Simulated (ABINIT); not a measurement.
The system is LuN.

```
Lu N
1.0
     0.00000    2.38300    2.38300
     2.38300    0.00000    2.38300
     2.38300    2.38300    0.00000
Lu N
1 1
Direct
  0.00000 0.00000 0.00000
  0.50000 0.50000 0.50000
```

Base run:

| Property | Result |
| --- | --- |
| Program | ABINIT 10.8.3 (patched build) |
| Functional | LDA |
| Potentials or basis | JTH PAW PBE v2.0 |
| Cutoff | 844 eV |
| k mesh | 10 × 10 × 10 |
| Occupations | fermi-dirac, width 0.05 eV |
| Spin | no spin polarisation |

Its results: band gap on the k mesh none (metal or under the smearing width); pressure -9.0 GPa.

Question: The run is repeated on the same cell with these changes: functional from LDA to BLYP. What comes out?

Answer: Band gap on the k mesh none (metal or under the smearing width); pressure 8.4 GPa.

BLYP binds less tightly than LDA, so the same cell stands under more pressure.

Caveats: the PAW data sets were made with another functional, which shifts forces and pressure a little.

Wall-clock times with 2 atoms in the input: LDA single point, 1.9 min; BLYP single point, 2.6 min. They ran on one thread of Intel Xeon Platinum 8488C (Sapphire Rapids). The times give a sense of scale, and aren't a controlled comparison. The hosts were shared with other jobs, which can slow a run.
